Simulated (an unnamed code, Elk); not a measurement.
## LaMg: Kohn–Sham core eigenvalues

```
La Mg
1.0
     3.97752    0.00000    0.00000
     0.00000    3.97752    0.00000
     0.00000    0.00000    3.97752
La Mg
1 1
Direct
  0.50000 0.50000 0.50000
  0.00000 0.00000 0.00000
```

Atom numbers follow the list: La1, Mg2.

Structure from Materials Project entry mp-1104 (possibly hypothetical), not relaxed further.

These are results of DFT, PBE, all-electron APW+lo, Dirac cores, scalar-relativistic bands (Elk 11.2.3 with local patches), not measurements.

The runs use a Γ-centred 8×8×8 k mesh, Fermi–Dirac smearing of 0.0544 eV, R·Kmax = 8 on the mean sphere radius, lmax = 10, no spin polarisation; local orbitals for empty d or f shells were added to the species files; the unnamed code's LAPW agrees with Elk's plain run of this crystal in finding no gap (where the two part, Elk's levels and gaps are left out).

Levels are Kohn–Sham eigenvalues in eV below the Fermi level. Cores are solved by the Dirac equation on point nuclei, without Breit or QED terms; the bands are scalar-relativistic. These are initial-state values: measured binding energies are usually larger (except deep s levels of the heaviest atoms), while splittings and shifts carry over better.

La1 (sphere radius 2.80 bohr, 54.55 e inside): 1s 38713.8, 2s 6155.1, 2p1/2 5804.2, 2p3/2 5391.1, 3s 1311.51, 3p1/2 1163.67, 3p3/2 1083.14, 3d3/2 824.33, 3d5/2 807.11, 4s 259.83, 4p1/2 205.44, 4p3/2 188.32, 4d3/2 99.20, 4d5/2 96.23
Mg2 (sphere radius 2.20 bohr, 10.49 e inside): 1s 1255.18

Problem. What are the spin–orbit splittings of the core shells of La1?

Solution. 2p 413.1 eV, 3p 80.5 eV, 3d 17.2 eV, 4p 17.1 eV, 4d 3.0 eV.

Wall-clock with 2 atoms in the input: unnamed code, 7.5 s on one thread (processor not recorded). Time covers all that its run computed. Some hosts were shared with other jobs. The unnamed code was a development build.
